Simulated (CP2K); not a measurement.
MoPt:

```xyz
2
Lattice="2.8215 0.0000 0.0000 -1.4107 2.4435 0.0000 0.0000 0.0000 4.5271" Properties=species:S:1:pos:R:3 pbc="T T T"
Pt    0.0000    1.6290    2.2635
Mo    1.4107    0.8145    0.0000
```

The cell comes from a database or a generator and needn't be the stable form of this composition.

Base run:

* Program: CP2K 2026.2
* Functional: PBEsol
* Potentials or basis: POTENTIAL_UZH Pt GTH-PBE-q18, Mo GTH-PBE-q14; TZVP-MOLOPT-PBE-GTH basis
* Density cutoff: 9184 eV
* k mesh: 11 × 11 × 6
* Occupations: fermi-dirac, width 0.05 eV
* Spin: no spin polarisation

Its results: band gap on the k mesh none (metal or under the smearing width); pressure -9.5 GPa.

**Question.** The run is repeated on the same cell with these changes: functional from PBEsol to PBE. What comes out?

**Answer.** Band gap on the k mesh none (metal or under the smearing width); pressure -1.0 GPa.

PBE binds less tightly than PBEsol, so the same cell stands under more pressure.

Caveats: the basis of atomic orbitals isn't converged, which shifts pressures, moduli and gaps; the potentials were made for another functional, which shifts forces and pressure (some runs).

Wall-clock times with 2 atoms in the input: PBEsol single point, 84 s; PBE single point, 95 s. They ran on one thread of Intel Xeon 6975P-C (Granite Rapids). Launch command: `OMP_NUM_THREADS=1 cp2k.psmp -i mopt_scf.inp -o mopt_scf.out`. The times give a sense of scale, and aren't a controlled comparison. The hosts were shared with other jobs, which can slow a run.
